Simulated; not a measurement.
## Band structure of LaMg3

```
La Mg
1.0
    -2.64044    2.64044    3.74527
     2.64044   -2.64044    3.74527
     2.64044    2.64044   -3.74527
La Mg
1 3
Direct
  0.00000 0.00000 0.00000
  0.50000 0.50000 0.00000
  0.25000 0.75000 0.50000
  0.75000 0.25000 0.50000
```

Atoms are numbered in the order listed.

The cell is the one relaxed in the Materials Project (mp-2306), not relaxed further here; entries there can be hypothetical.

Spin–orbit coupling is left out, though it moves levels of the heavy atoms by tenths of an eV or more.

Method: DFT, LDA, all-electron LAPW, scalar-relativistic.

Settings: a Γ-centred 9×9×9 k mesh, Fermi–Dirac smearing of 0.05 eV, basis error target 1 meV/atom, no spin polarisation.

Points in fractions of the reciprocal vectors of this cell: Γ (0, 0, 0), X (0, 0, 0.5), P (0.25, 0.25, 0.25), N (0, 0.5, 0), M (0.5, 0.5, -0.5), S (0.374, 0.626, -0.374), S0 (-0.374, 0.374, 0.374). The path joins them by straight lines in the order Γ–X–P–N–Γ–M–S–S0–Γ; legs that retrace an earlier one aren't tabulated. Energies are in eV from the Fermi level.

(1) Is there a gap?

(2) List the levels between -14 and 1 eV at the symmetry points.

Answers

(1) none: with an odd electron count and no spin polarisation the bands can't all be full, a metal in this set-up (spin order or a larger cell could open a gap).

(2) 
Γ: -5.77, -0.82 (×3), 0.76, 0.78, 0.80
X: -3.49, -2.70, -2.34, -0.25, -0.24, 0.86
P: -3.08, -2.58 (×2), -1.65, 0.68 (×2)
N: -3.79, -3.50, -0.97, -0.96, 0.58
M: -3.50, -2.72, -2.33, -0.24 (×2), 0.86
S: -3.20, -2.74, -2.65, -0.58, -0.49, 0.97
S0: -3.20, -2.74, -2.65, -0.58, -0.49, 0.97

The run behind this (4 atoms in its input) took 25 s of wall time on one thread of Intel Xeon 6975P-C (Granite Rapids). Launch command: `dft run input.yaml --threads 1 --pin off --max-ram 4096MiB --backend cpu --events-out ev --progress --plain --runs-dir out`. The host was shared with other jobs. The program was a development build.
